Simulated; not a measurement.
A 7-atom cell of Sr₂SnO₄ started from a crystallographic database was relaxed with 4 functionals in a PAW code, cell and atoms free, the symmetry of the start kept (meshes: PBE 8×8×8, r2SCAN 8×8×8, PBEsol 8×8×8, LDA 8×8×8). Calculated for a static, non-magnetic cell.

The PBEsol result:
```cif
data_structure
_symmetry_space_group_name_H-M 'I4/mmm'
_symmetry_Int_Tables_number 139
_cell_length_a 4.0590
_cell_length_b 4.0590
_cell_length_c 12.5208
_cell_angle_alpha 90.000
_cell_angle_beta 90.000
_cell_angle_gamma 90.000
_cell_volume 206.29
loop_
_atom_site_label
_atom_site_type_symbol
_atom_site_symmetry_multiplicity
_atom_site_Wyckoff_symbol
_atom_site_fract_x
_atom_site_fract_y
_atom_site_fract_z
_atom_site_occupancy
Sr1 Sr 4 e 0.00000 0.00000 0.35398 1
Sn1 Sn 2 a 0.00000 0.00000 0.00000 1
O1 O 4 e 0.00000 0.00000 0.16458 1
O2 O 4 c 0.50000 0.00000 0.00000 1
```

The symmetry is I4/mmm (No. 139, tetragonal); conventional cell a = 4.059 Å, c = 12.521 Å, 14.74 Å³ an atom. Sr is surrounded by 9 O at 2.37–2.88 Å; Sn is surrounded by 6 O at 2.03–2.06 Å; O is surrounded by 1 Sn at 2.06 Å and 5 Sr at 2.37–2.88 Å; O is surrounded by 2 Sn at 2.03 Å and 4 Sr at 2.73 Å.

(1) Order the functionals by the relaxed volume, smallest first.
A. r2SCAN
B. LDA
C. PBEsol
D. PBE

(2) What lattice does r2SCAN give?

(3) What lattice does LDA give?

(4) Held at the r2SCAN cell, what mean stress do LDA and PBE find, and does its sign point to their own minimum?

Results:

(1) B (14.27 Å³/atom), C (14.74 Å³/atom), A (14.84 Å³/atom), D (15.31 Å³/atom).

(2) a = 4.057 Å, c = 12.623 Å; the volume differs by +0.7 % from PBEsol's. Around Sr lie 9 O at 2.40–2.88 Å; around Sn lie 6 O at 2.03–2.06 Å; around O lie 1 Sn at 2.06 Å and 5 Sr at 2.40–2.88 Å (further sites aren't listed).

(3) a = 4.013 Å, c = 12.405 Å; the volume differs by -3.2 % from PBEsol's. Around Sr lie 9 O at 2.35–2.85 Å; around Sn lie 6 O at 2.01–2.04 Å; around O lie 1 Sn at 2.04 Å and 5 Sr at 2.35–2.85 Å (further sites aren't listed).

(4) Yes. LDA -4.83 GPa, and its relaxed volume is -3.8 % from r2SCAN's; PBE +4.01 GPa, and its relaxed volume is +3.2 % from r2SCAN's. Compression counts positive, so a positive stress asks for a larger cell.

Wall time of the runs with 7 atoms in the input: LDA single point, 6.3 s; PBE band structure, 8 s; PBEsol relaxation, 36 s; PBE relaxation, 44 s; r2SCAN relaxation, 46 s; LDA relaxation, 60 s. They ran on 4 threads of Arm Neoverse V1. Launch command: `dft run input.yaml --threads 4 --pin off --max-ram 7372MiB --backend cpu --events-out ev --progress --plain --runs-dir out`. This isn't a like-for-like benchmark. The hosts were shared, and the program was a development build.
